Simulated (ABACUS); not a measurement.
The system is ThSb.

```
CELL_PARAMETERS angstrom
0.00000 3.15900 3.15900
3.15900 0.00000 3.15900
3.15900 3.15900 0.00000
ATOMIC_POSITIONS crystal
Th 0.00000 0.00000 0.00000
Sb 0.50000 0.50000 0.50000
```

* Program: ABACUS 3.10.1
* Task: single point
* Functional: PBE
* Potentials or basis: PseudoDojo NC SR 0.4.1 PBE standard, unnamed-code NC actinides
* Cutoff: 1102 eV
* Density cutoff: 4408 eV
* Basis: plane waves
* k mesh: 7 × 7 × 7
* Occupations: fermi-dirac, width 0.05 eV
* Spin: no spin polarisation

On this cell: pressure 2.1 GPa; largest force zero by symmetry; band gap on the k mesh none (metal or under the smearing width).

The same run follows on a disturbed copy (atoms moved at random, drawn with an rms of 0.05 Å):

```
CELL_PARAMETERS angstrom
0.00000 3.15900 3.15900
3.15900 0.00000 3.15900
3.15900 3.15900 0.00000
ATOMIC_POSITIONS crystal
Th 0.97890 0.00923 0.00103
Sb 0.50315 0.49643 0.51025
```

**Question.** What changes?

**Answer.** The energy (extrapolated to zero smearing) moves by +24.5 meV/atom; pressure 2.5 GPa; largest force 0.871 eV/Å; band gap on the k mesh none (metal or under the smearing width).

Forces in eV/Å, atoms in the order of the input:
```
Th  -0.085  0.823  0.272
Sb   0.085 -0.823 -0.272
```

Stress tensor (GPa, compression positive):
```
 2.08  0.04  0.01
 0.04  3.20 -0.13
 0.01 -0.13  2.20
```

Caveats: there are fewer bands than atomic start orbitals, so a level may be missed at k points of high symmetry; spin-orbit coupling is left out, which moves the levels of the heavy elements.

Of two timed runs behind this (PBE single point; inputs of 2 atoms), the shorter needed 18 s of wall time and the longer 1.8 min, on 4 MPI ranks of Intel Xeon Platinum 8488C (Sapphire Rapids). Launch command: `OMP_NUM_THREADS=1 mpirun -np 4 abacus > log`. The hosts were shared with other jobs.
